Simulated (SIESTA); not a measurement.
# CuO (Tenorite) (C2/c) in SIESTA: further runs, part 2 of 2

SIESTA 5.4.2. The steps go on from the part before.

## Step 5: Single point, PBE, 9.93 Å³/atom

CuO.fdf reads:

```
SystemName                      Tenorite
SystemLabel                     CuO
NumberOfSpecies                 2
NumberOfAtoms                   4
%block ChemicalSpeciesLabel
  1  29 Cu
  2   8 O
%endblock ChemicalSpeciesLabel

LatticeConstant                 1.0 Ang
%block LatticeVectors
     2.3261324123    -1.6998144190     0.0000000000
     2.3261324123     1.6998144190     0.0000000000
    -0.8443223728     0.0000000000     5.0239229397
%endblock LatticeVectors
AtomicCoordinatesFormat         Fractional
%block AtomicCoordinatesAndAtomicSpecies
     0.5000000000     0.0000000000     0.5000000000  1  Cu
     0.0000000000     0.5000000000     0.0000000000  1  Cu
     0.4184000000     0.5816000000     0.7500000000  2  O
     0.5816000000     0.4184000000     0.2500000000  2  O
%endblock AtomicCoordinatesAndAtomicSpecies

%block kgrid.MonkhorstPack
   10   0   0  0.0
    0  10   0  0.0
    0   0   5  0.0
%endblock kgrid.MonkhorstPack
XC.Functional                   GGA
XC.Authors                      PBE
PAO.BasisSize                   TZDP
PAO.EnergyShift                 0.01 Ry
Mesh.Cutoff                     800 Ry
OccupationFunction              FD
ElectronicTemperature           0.05 eV
MaxSCFIterations                120
SCF.MustConverge                false
SCF.Mixer.Method                Pulay
SCF.Mixer.Weight                0.25
SCF.Mixer.History               8
SCF.DM.Tolerance                5.0e-05
SCF.H.Tolerance                 1.0e-03 eV
WriteForces                     true
Charge.Mulliken                 end
%block PAO.PolarizationScheme
  Cu non-perturbative
  O non-perturbative
%endblock PAO.PolarizationScheme
```

Command:

```console
$ siesta CuO.fdf > CuO.out 2>&1
```

Results (log left out):

- Free energy: -11214.5283 eV
- Pressure: 9.0 GPa
- Largest force: 0.055 eV/Å
- Band gap on the k mesh: none (metal or under the smearing width)

Caveat: semicore shells carry a single zeta, which can move pressures by several GPa and volumes by a few percent; the basis of atomic orbitals isn't converged, which shifts pressures, moduli and gaps; the run has no spin polarisation; semilocal functionals often make such compounds metallic where correlation or magnetic order opens a gap, which also shifts bond lengths.

## Step 6: Single point, PBE, 10.13 Å³/atom

Changes to CuO.fdf since step 5:

```diff
@@ -11,5 +11,5 @@
 %block LatticeVectors
-     2.3261324123    -1.6998144190     0.0000000000
-     2.3261324123     1.6998144190     0.0000000000
-    -0.8443223728     0.0000000000     5.0239229397
+     2.3418500000    -1.7113000000     0.0000000000
+     2.3418500000     1.7113000000     0.0000000000
+    -0.8500274268     0.0000000000     5.0578693947
 %endblock LatticeVectors
```

Potentials or basis: PseudoDojo 0.4 standard (PBE files), TZDP (energy shift 0.01 Ry).

Command:

```console
$ siesta CuO.fdf > CuO.out 2>&1
```

Results (log left out):

| Property | Result |
| --- | --- |
| Free energy | -11214.5628 eV |
| Pressure | 4.7 GPa |
| Largest force | 0.129 eV/Å |
| Band gap on the k mesh | none (metal or under the smearing width) |

Caveat: semicore shells carry a single zeta, which can move pressures by several GPa and volumes by a few percent; the basis of atomic orbitals isn't converged, which shifts pressures, moduli and gaps; the run has no spin polarisation; semilocal functionals often make such compounds metallic where correlation or magnetic order opens a gap, which also shifts bond lengths.

## Step 7: Single point, PBE, 10.34 Å³/atom

Changes to CuO.fdf since step 6:

```diff
@@ -11,5 +11,5 @@
 %block LatticeVectors
-     2.3418500000    -1.7113000000     0.0000000000
-     2.3418500000     1.7113000000     0.0000000000
-    -0.8500274268     0.0000000000     5.0578693947
+     2.3573593924    -1.7226334429     0.0000000000
+     2.3573593924     1.7226334429     0.0000000000
+    -0.8556569116     0.0000000000     5.0913661947
 %endblock LatticeVectors
```

Command:

```console
$ siesta CuO.fdf > CuO.out 2>&1
```

Results (log left out):

```
Free energy            : -11214.5772 eV
Pressure               : 1.0 GPa
Largest force          : 0.195 eV/Å
Band gap on the k mesh : none (metal or under the smearing width)
```

Caveat: semicore shells carry a single zeta, which can move pressures by several GPa and volumes by a few percent; the basis of atomic orbitals isn't converged, which shifts pressures, moduli and gaps; the run has no spin polarisation; semilocal functionals often make such compounds metallic where correlation or magnetic order opens a gap, which also shifts bond lengths.

## Step 8: Single point, PBE, 10.54 Å³/atom

Changes to CuO.fdf since step 7:

```diff
@@ -11,5 +11,5 @@
 %block LatticeVectors
-     2.3573593924    -1.7226334429     0.0000000000
-     2.3573593924     1.7226334429     0.0000000000
-    -0.8556569116     0.0000000000     5.0913661947
+     2.3726673498    -1.7338196878     0.0000000000
+     2.3726673498     1.7338196878     0.0000000000
+    -0.8612132810     0.0000000000     5.1244279405
 %endblock LatticeVectors
```

Command:

```console
$ siesta < CuO.fdf > CuO.out 2>&1
```

It converged, with:

```yaml
Free_energy: -11214.5738 eV
Pressure: -2.3 GPa
Largest_force: 0.260 eV/Å
Band_gap_on_the_k_mesh: none (metal or under the smearing width)
```

Caveat: semicore shells carry a single zeta, which can move pressures by several GPa and volumes by a few percent; the basis of atomic orbitals isn't converged, which shifts pressures, moduli and gaps; the run has no spin polarisation; semilocal functionals often make such compounds metallic where correlation or magnetic order opens a gap, which also shifts bond lengths.

## Step 9: Single point, PBE, 10.74 Å³/atom

Changes to CuO.fdf since step 8:

```diff
@@ -11,5 +11,5 @@
 %block LatticeVectors
-     2.3726673498    -1.7338196878     0.0000000000
-     2.3726673498     1.7338196878     0.0000000000
-    -0.8612132810     0.0000000000     5.1244279405
+     2.3877802882    -1.7448634230     0.0000000000
+     2.3877802882     1.7448634230     0.0000000000
+    -0.8666988638     0.0000000000     5.1570684890
 %endblock LatticeVectors
```

Potentials or basis: PseudoDojo 0.4 standard (PBE files), TZDP (energy shift 0.01 Ry).

Command:

```console
$ siesta < CuO.fdf > CuO.out 2>&1
```

It converged, with:

| Quantity | Value |
| --- | --- |
| Free energy | -11214.5542 eV |
| Pressure | -5.4 GPa |
| Largest force | 0.319 eV/Å |
| Band gap on the k mesh | none (metal or under the smearing width) |

Caveat: semicore shells carry a single zeta, which can move pressures by several GPa and volumes by a few percent; the basis of atomic orbitals isn't converged, which shifts pressures, moduli and gaps; the run has no spin polarisation; semilocal functionals often make such compounds metallic where correlation or magnetic order opens a gap, which also shifts bond lengths.

## Step 10: Equation of state, PBE

Potentials or basis: PseudoDojo 0.4 standard (PBE files), TZDP (energy shift 0.01 Ry).

This step only gathers the single runs of the series.

Results:

- Equilibrium volume: 10.40 Å³/atom
- Bulk modulus at fixed shape and positions: 176 GPa
- Pressure derivative of the bulk modulus: 4.7

Energy against volume, from the lowest point:
```tsv
volume (Å³/atom)	energy (meV/atom)
9.527	47.01
9.730	26.52
9.932	12.22
10.135	3.60
10.338	0.00
10.540	0.85
10.743	5.76
```

Caveat: semicore shells carry a single zeta, which can move pressures by several GPa and volumes by a few percent; the cell was scaled at fixed shape and fractional positions, which overstates the stiffness of a crystal with free parameters, most of all of layers and chains; the basis of atomic orbitals isn't converged, which shifts pressures, moduli and gaps; the run has no spin polarisation.
